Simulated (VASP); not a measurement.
# NbRh: relaxation of cell and atoms with PBE

Crystal: NbRh.

```xyz
4
Lattice="4.5100 0.0000 0.0000 0.0000 2.8130 0.0000 0.0000 0.0000 4.8080" Properties=species:S:1:pos:R:3 pbc="T T T"
Rh    3.3825    1.4065    1.5770
Rh    1.1275    1.4065    3.2310
Nb    3.3825    0.0000    3.9329
Nb    1.1275    0.0000    0.8751
```

- Program: VASP 6.6.1
- Task: relaxation of cell and atoms
- Functional: PBE
- Potentials or basis: VASP PAW PBE potentials, release 64 (Rh_pv, Nb_sv)
- Cutoff: 600 eV
- k mesh: 5 × 7 × 5
- Occupations: fermi-dirac, width 0.05 eV
- Spin: no spin polarisation
- Target pressure: 30 GPa
- Further INCAR settings: ALGO = Fast; EDIFF = 1e-06; IBRION = 2; EDIFFG = -0.005; NSW = 60; ISIF = 3
- Target pressure: 30 GPa

```yaml
Relaxed_volume: 14.30 Å³/atom
Relaxed_cell: a = 4.431 Å, b = 2.730 Å, c = 4.728 Å, α = 90.00°, β = 90.00°, γ = 90.00°
Space_group_after_relaxing_to_0.05_Å: Pmma (No. 51)
Energy_change_on_relaxing_the_enthalpy_is_what_falls: +97.4 meV/atom
Ionic_steps: 21
Pressure_after_relaxing: 30.0 GPa
Largest_force_after_relaxing: 0.003 eV/Å
Band_gap_on_the_k_mesh: none (metal or under the smearing width)
```

Forces on the atoms (eV/Å):
```
Rh   0.000  0.000 -0.003
Rh   0.000  0.000  0.003
Nb   0.000  0.000  0.000
Nb   0.000  0.000  0.000
```

The path:
| step | energy change (eV) | largest force (eV/Å) | pressure (GPa) | volume (Å³) |
| --- | --- | --- | --- | --- |
| 1 | 0.0000 | 0.7371 | 10.01 | 61.00 |
| 2 | 6.0881 | 0.9835 | 148.55 | 45.68 |
| 3 | 0.4140 | 0.7121 | 28.51 | 57.32 |
| 4 | 0.4685 | 0.7049 | 30.39 | 57.02 |
| 5 | 0.4830 | 0.7035 | 30.88 | 56.94 |
| 6 | 0.4348 | 0.2063 | 30.64 | 57.02 |
| 7 | 0.4343 | 0.2065 | 30.56 | 57.02 |
| 8 | 0.3578 | 0.1793 | 28.49 | 57.38 |
| 9 | 0.3427 | 0.1744 | 28.09 | 57.46 |
| 10 | 0.3924 | 0.1065 | 29.92 | 57.18 |
| 11 | 0.4016 | 0.0958 | 30.22 | 57.13 |
| 12 | 0.4031 | 0.0930 | 30.28 | 57.12 |
| 13 | 0.3984 | 0.0576 | 30.20 | 57.14 |
| 14 | 0.3930 | 0.0138 | 30.08 | 57.17 |
| 15 | 0.3834 | 0.0744 | 29.87 | 57.22 |
| 16 | 0.3902 | 0.0129 | 30.02 | 57.18 |
| 17 | 0.3900 | 0.0137 | 30.04 | 57.18 |
| 18 | 0.3871 | 0.0061 | 29.93 | 57.20 |
| 19 | 0.3868 | 0.0048 | 29.89 | 57.20 |
| 20 | 0.3912 | 0.0013 | 30.05 | 57.18 |
| 21 | 0.3897 | 0.0034 | 30.00 | 57.18 |

Final structure:
```
Rh Nb
1.0
     4.43084    0.00000    0.00000
     0.00000    2.72952    0.00000
     0.00000    0.00000    4.72819
Rh Nb
2 2
Cartesian
  3.3231 1.3648 1.4913
  1.1077 1.3648 3.2369
  3.3231 0.0000 3.8255
  1.1077 0.0000 0.9027
```

Levels at points of the mesh, in eV from the Fermi level:
```csv
k point,band 24,band 25,band 26,band 27,band 28,band 29,band 30,band 31,band 32,band 33
"(0.00, 0.00, 0.00)",-1.66,-1.55,-1.53,-0.76,-0.26,-0.05,0.58,1.57,2.99,3.98
```

Wall time 17 min on 1 thread of AMD EPYC 9R45 96-Core Processor (Zen 5), on a shared host, peak memory 0.22 GiB.

Caveat: the cell is relaxed towards a set pressure, so the enthalpy falls and the energy may rise.
